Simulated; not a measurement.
Crystal: InP.

```
CELL_PARAMETERS angstrom
4.16811 0.00000 0.00000
-2.08406 3.60969 0.00000
0.00000 0.00000 6.83999
ATOMIC_POSITIONS crystal
In 0.33333 0.66667 0.00020
In 0.66667 0.33333 0.50020
P 0.33333 0.66667 0.37480
P 0.66667 0.33333 0.87480
```

Measurements of this composition are mostly on another form, of space group No. 216.

* Program: an electronic-structure code
* Task: relaxation of cell and atoms
* Functional: revPBE
* Potentials or basis: built-in PAW
* Cutoff: 420 eV (not typed: the program's choice for these potentials)
* k mesh: 7 × 7 × 4
* Occupations: fermi-dirac, width 0.05 eV
* Spin: no spin polarisation

At the start: volume 25.73 Å³/atom.

Problem. How do energy, volume and symmetry change on relaxing?

Solution. It ends after 4 steps and the volume is 27.03 Å³/atom (+5.1 %); space group P6_3mc (No. 186, to 0.05 Å).

Step by step:
```
step  energy change (eV)  largest force (eV/Å)  volume (Å³)
   1              0.0000                0.0010       102.91
   2             -0.0433                0.0024       108.99
   3             -0.0449                0.0013       108.12
   4             -0.0462                0.0012       108.12
```

Final structure:
```xyz
4
Lattice="4.2389 0.0000 0.0000 -2.1194 3.6710 0.0000 0.0000 0.0000 6.9480" Properties=species:S:1:pos:R:3 pbc="T T T"
In    0.0000    2.4473    0.0000
In    2.1194    1.2237    3.4740
P     0.0000    2.4473    2.6056
P     2.1194    1.2237    6.0796
```

Caveat: the plane-wave basis is chosen anew once the cell has moved, so the energies of steps on either side of that aren't comparable; the PAW data sets come from PBE, with cores solved anew for the run's functional, which leaves a small shift of forces and pressure.

Cost: the revPBE cell relaxation behind this (4 atoms in its input) took 16 s (wall time) on 2 threads of Intel Xeon at 2.7 GHz, with a peak memory of 0.41 GiB. Launch command: `dft run input.yaml --threads 2 --pin off --max-ram 5632MiB --backend cpu --events-out ev --progress --plain --runs-dir out`. The host was shared, so the time is rough. The program was a development build.
